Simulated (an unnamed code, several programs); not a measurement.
MgZnO2 (R-3m) from a database of computed structures, relaxed with PBE in the unnamed code (plane waves, PAW): space group R-3m (No. 166), trigonal; conventional cell a = 3.042 Å, c = 14.805 Å, 9.89 Å³ an atom. Around Mg lie 6 O at 2.12 Å; around Zn lie 6 O at 2.17 Å; around O lie 3 Mg at 2.12 Å and 3 Zn at 2.17 Å. The cell was then scaled with its shape and fractional coordinates held, which makes it stiffer than a relaxed compression. Calculated for a static, non-magnetic cell.

```csv
V (Å³/atom),E (meV/atom)
9.292,19.46
9.885,0.00
10.182,4.18
10.478,15.76
```

Question: Pass a cubic E = c₀ + c₁u + c₂u² + c₃u³, with u = V − 9.959 Å³, through these points.

Answer: c₀ = 0.27, c₁ = +7.245, c₂ = 48.123, c₃ = -8.8086 (meV and Å³).

Question: Where is the minimum, and what bulk modulus follows?

Answer: dE/du = 0 at u = -0.074, so V₀ = 9.89 Å³. B = V₀ d²E/dV² = 9.89 × (2c₂ + 6c₃u) = 9.89 × 100.145 = 990 meV/Å³, and 1 meV/Å³ is 0.16022 GPa: 159 GPa. A third-order Birch-Murnaghan fit to all five points gives 9.88 Å³ and 157 GPa.

Question: Predict the energy and the pressure at the withheld volume, 9.589 Å³.

Answer: With u = -0.370: E ≈ 4.62 meV and P = −dE/dV ≈ +5.12 GPa. The run gives 4.61 meV and, from its stress, +5.10 GPa.

Cost: 5 of the runs behind this (PBE single point; inputs of 4 atoms) took 2.7 to 3 s of wall time each (median 2.9 s), on 2 threads of Arm Neoverse N1. Launch command: `dft run input.yaml --threads 2 --pin off --max-ram 2764MiB --backend cpu --events-out ev --progress --plain --runs-dir out`. The hosts were shared, so the times are rough. The unnamed code was a development build.
